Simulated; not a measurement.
The system is TiC.

```xyz
2
Lattice="0.0000 2.1657 2.1657 2.1657 0.0000 2.1657 2.1657 2.1657 0.0000" Properties=species:S:1:pos:R:3 pbc="T T T"
Ti    0.0000    0.0000    0.0000
C     2.1657    2.1657    2.1657
```

The cell is a database's computed one.

Base run:

* Program: an electronic-structure code
* Functional: LDA
* Potentials or basis: all-electron LAPW, scalar-relativistic
* Cutoff: 312 eV (chosen from the basis error)
* Basis error allowed: 0.001 eV/atom
* k mesh: 11 × 11 × 11
* Occupations: fermi-dirac, width 0.05 eV
* Spin: no spin polarisation

Its results: pressure -12.5 GPa.

Problem. After a change of settings the same cell gave: pressure -6.7 GPa. Which change was it?
A. functional from LDA to r2SCAN
B. functional from LDA to PBE
C. functional from LDA to PBEsol

Solution. C.

PBEsol binds less tightly than LDA, so the same cell stands under more pressure.

Timing: 4 timed runs behind this (inputs of 2 atoms) took 9.1 to 14 s of wall time each, on one thread of Arm Neoverse V1 or Arm Neoverse V2. The hosts were shared, so the times are rough. The program was a development build.
